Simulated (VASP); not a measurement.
Crystal: In2Bi.

```
In Bi
1.0
     5.47600    0.00000    0.00000
    -2.73800    4.74236    0.00000
     0.00000    0.00000    6.54000
In Bi
4 2
Direct
  0.00000 0.00000 0.00000
  0.00000 0.00000 0.50000
  0.33333 0.66667 0.75000
  0.66667 0.33333 0.25000
  0.33333 0.66667 0.25000
  0.66667 0.33333 0.75000
```

- Program: VASP 6.6.1
- Task: relaxation of cell and atoms
- Functional: LDA
- Potentials or basis: VASP PAW LDA potentials, release 64 (In_d, Bi_d)
- Cutoff: 600 eV
- k mesh: 9 × 9 × 6
- Occupations: methfessel-paxton, width 0.1 eV
- Spin: no spin polarisation

At the start: pressure -2.1 GPa; volume 28.31 Å³/atom.

Question: Where does the relaxation end?

Answer: Over 3 steps the energy falls by 9.4 meV/atom and the volume is 26.98 Å³/atom (-4.7 %); space group P6_3/mmc (No. 194, to 0.05 Å).

Step by step:
| step | energy change (eV) | largest force (eV/Å) | pressure (GPa) | volume (Å³) |
| --- | --- | --- | --- | --- |
| 1 | 0.0000 | 0.0000 | -2.13 | 169.84 |
| 2 | -0.0554 | 0.0000 | 0.38 | 160.77 |
| 3 | -0.0566 | 0.0000 | 0.01 | 161.88 |

Final structure:
```yaml
crystal:
  lattice:
    - [5.38685, 0.00000, 0.00000]
    - [-2.69342, 4.66514, 0.00000]
    - [0.00000, 0.00000, 6.44152]
  atoms:
    - { symbol: In, position: [0.00000, 0.00000, 0.00000] }
    - { symbol: In, position: [0.00000, 0.00000, 0.50000] }
    - { symbol: In, position: [0.33333, 0.66667, 0.75000] }
    - { symbol: In, position: [0.66667, 0.33333, 0.25000] }
    - { symbol: Bi, position: [0.33333, 0.66667, 0.25000] }
    - { symbol: Bi, position: [0.66667, 0.33333, 0.75000] }
```

The LDA cell relaxation behind this (6 atoms in its input) took 6.3 min (wall time) on 2 MPI ranks of Intel Xeon Platinum 8488C (Sapphire Rapids). Launch command: `mpirun -np 2 vasp_std > vasp.out`. The host was shared, so the time is rough.
